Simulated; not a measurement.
**BaHCl: PBE and HSE06**

```xyz
6
Lattice="4.3904 0.0000 0.0000 0.0000 4.3904 0.0000 0.0000 0.0000 7.1732" Properties=species:S:1:pos:R:3 pbc="T T T"
Ba    0.0000    2.1952    1.5422
Ba    2.1952    0.0000    5.6310
H     0.0000    0.0000    0.0000
H     2.1952    2.1952    0.0000
Cl    0.0000    2.1952    4.6626
Cl    2.1952    0.0000    2.5106
```

First run. Method: PBE, PAW datasets, plane waves to 420 eV, 6×6×4 Γ-centred mesh, fermi-dirac occupations of width 0.100 eV. Spin: none.

Second run. All energies were calculated with an electronic-structure code (HSE06; 420 eV; 3×3×2 Γ-centred mesh; fermi-dirac occupations of width 0.100 eV). Spin: none. Both are single points on the same atoms.

How do the results differ?

The two runs give:

```csv
quantity,PBE,HSE06
gap on the mesh (eV),3.25,4.34
pressure (GPa),0.9,0.6
formation energy (eV/atom),-1.615,-1.736
largest force (eV/Å),0.38,0.38
Bader charge of Ba (e),+1.48,+1.53
Bader charge of H (e),-0.68,-0.70
Bader charge of Cl (e),-0.80,-0.83
```

The gap opens by 1.09 eV, as exact exchange removes part of the self-interaction that lifts the filled states. The second level makes the bonding more ionic: Ba goes from +1.48 to +1.53 e.

Origin of the cell: a database entry at a slightly scaled volume.

Caveats: second run, an odd or shifted mesh can miss the band edges, so this level's true gap may be smaller; second run, hybrid functional on a coarse k mesh, so gap or metal on the mesh may not be true; second run, hybrid functional on a coarse k mesh; second run, the SCF threshold is loose for a stress; second run, the exchange threshold is loose for a stress; the cell is not relaxed; each run has its own k mesh, so differences hold the mesh's error too; formation energies are at zero smearing against the elements' usual phases under the same functional, gases as free molecules; pressure is positive in compression.

Of two timed runs behind this (inputs of 6 atoms), the shorter needed 32 s of wall time and the longer 39 s, on 1 to 2 threads (processor not recorded). The program was a development build.
